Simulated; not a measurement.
**CsH under changes of volume**

One of the cells (32.401 Å³/atom); the others are scaled copies at fixed shape and fractional positions:

```
CELL_PARAMETERS angstrom
0.00000 3.18800 3.18800
3.18800 0.00000 3.18800
3.18800 3.18800 0.00000
ATOMIC_POSITIONS crystal
Cs 0.00000 0.00000 0.00000
H 0.50000 0.50000 0.50000
```

```yaml
Program: an electronic-structure code
Functional: r2SCAN
Potentials_or_basis: all-electron LAPW, scalar-relativistic
Cutoff: 100 eV (chosen from the basis error)
Basis_error_allowed: 0.001 eV/atom
k_mesh: 7 × 7 × 7
Occupations: fermi-dirac, width 0.05 eV
Spin: no spin polarisation
```

| volume (Å³/atom) | energy over the lowest point (meV/atom) | pressure (GPa) | gap on the mesh (eV) |
| --- | --- | --- | --- |
| 30.457 | 4.09 | 0.7 | 2.85 |
| 31.105 | ? | ? | ? |
| 31.753 | 0.47 | 0.2 | 2.89 |
| 32.401 | 0.00 | 0.0 | 2.91 |
| 33.049 | 0.32 | -0.2 | 2.93 |
| 33.697 | 1.37 | -0.3 | 2.94 |
| 34.345 | 3.05 | -0.5 | 2.96 |

Q: What does the run at 31.105 Å³/atom give?

A: Energy over the lowest point 1.80 meV/atom; pressure 0.4 GPa; gap on the mesh 2.87 eV.

Worked out: A Birch-Murnaghan fit of order 3 (a polynomial in V^(-2/3)) to the other rows has its minimum at 32.45 Å³/atom with B0 = V·E''(V) = 9.7 GPa and B' = 3.8. It gives 1.80 meV/atom at 31.105 Å³/atom, against the run's 1.80, and -dE/dV = 0.4 GPa, against 0.4. A straight line through the other rows of the gap, of slope 0.907 eV per unit of ln V (its deformation potential), gives 2.87 eV, against the run's 2.87.

Energies are extrapolated to zero smearing.

Caveats: spin-orbit coupling is left out, which moves the levels of the heavy elements; an odd mesh through Γ misses points on the zone boundary, where band edges often lie.

Time and hardware: 7 timed runs behind this (r2SCAN single point; inputs of 2 atoms) took 3.2 to 4 s of wall time each (median 3.4 s), on one thread of AMD EPYC 7R43 (Zen 3). Launch command: `dft run input.yaml --threads 1 --pin off --max-ram 3072MiB --backend cpu --events-out ev --progress --plain --runs-dir out`. The hosts were shared, and the program was a development build.
